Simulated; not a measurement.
The following input was run with an electronic-structure code.

```yaml
crystal:
  lattice:
    - [0.0, 3.4223110918, 3.4223110918]
    - [3.4223110918, 0.0, 3.4223110918]
    - [3.4223110918, 3.4223110918, 0.0]
  atoms:
    - { symbol: Tl, position: [0.0, 0.0, 0.0] }
    - { symbol: Br, position: [0.5, 0.5, 0.5] }
basis:
  ecutwfc: 420
kpoints:
  mp_grid: { grid: [8, 8, 8] }
hamiltonian:
  xc: pbe
  dispersion: d3bj
scf:
  occupations: { method: gaussian, width: 0.02 }
output:
  forces: true
  stress: true
  eigenvalues: true
```

Launched with
```bash
dft run input.yaml --threads 1 --pin off --max-ram 2560MiB --backend cpu --events-out ev --progress --plain --runs-dir out
```

Level of theory: DFT PBE+D3(BJ), scalar-relativistic, plane waves, PAW.

From the run's log, abridged (final results; tables in files aren't shown):

```
SCF 1 converged in 7 iterations: F = -14229.570673 eV  dr2 = 6.27e-8
SCF converged after 7 iterations
Free energy (F): -14229.570673 eV
Harris-Foulkes:  -14229.570673 eV  (|F-HF|=4.81e-8)
Internal energy: -14229.570673 eV  (E = F + TS)
E sigma→0 (E₀):  -14229.570673 eV
Fermi energy:    4.031971 eV
--- Per-component energies (eV) ---
  E_band       = -85.258592
  E_kinetic    = 463.608182
  E_local      = -1423.091896  (includes V_loc(G=0)·N_el)
  E_nonlocal   = 388.001883
  E_hartree    = 505.841962
  E_xc         = -495.032683
  E_vxc        = -244.905427  (∫ρ·V_xc dr)
  E_paw        = -12408.428114  (= ΣΔE_a)
  E_vpaw       = -280.553432  (= ΣTr[D̂ρ^β])
  E_aug_tail   = 0.000034  (compensation charges beyond the density's cutoff)
  E_ewald      = -1259.992579
  E_disp       = -0.477461  (pairwise vdW)
  E_smearing   =  0.000000  (= −TS)
--- Forces (eV/Å), atoms counted from 1 ---
  atom   1  Tl     0.00000000     0.00000000     0.00000000
  atom   2  Br     0.00000000     0.00000000     0.00000000
--- Stress (GPa, compression-positive) ---
       -1.091482       0.000000       0.000000
        0.000000      -1.091482       0.000000
        0.000000       0.000000      -1.091482
  P = ⅓ Tr σ = -1.0915 GPa (-10.915 kbar)
--- Band table (eV; the first three rows and the last of 29) ---
  k-point 0: bands = ["-10.5542", "-7.0615", "-7.0615", "-7.0615", "-7.0514", "-7.0514", "-1.2004", "1.5482", "1.5482", "1.5482", "8.8981", "8.8981", "8.8981", "11.1232"]
  k-point 1: bands = ["-10.5376", "-7.0612", "-7.0601", "-7.0601", "-7.0528", "-7.0528", "-1.3310", "1.5642", "1.5642", "1.7327", "7.9478", "8.5103", "8.5103", "10.9138"]
  k-point 2: bands = ["-10.4968", "-7.0647", "-7.0647", "-7.0608", "-7.0480", "-7.0480", "-1.6018", "1.6053", "1.6053", "2.1594", "6.6282", "7.8260", "7.8260", "10.8840"]
  k-point 28: bands = ["-10.4396", "-7.0553", "-7.0534", "-7.0534", "-7.0311", "-6.9932", "-1.2841", "0.7133", "0.7133", "2.1566", "6.8217", "7.8680", "7.8680", "11.7997"]
```

Self-consistency was reached.

It took 5.2 s on 1 thread of Intel(R) Xeon(R) Platinum 8488C (Sapphire Rapids), with other jobs on the host, peak memory 0.47 GiB.

Spin–orbit coupling is left out, which can shift energies with elements as heavy as these.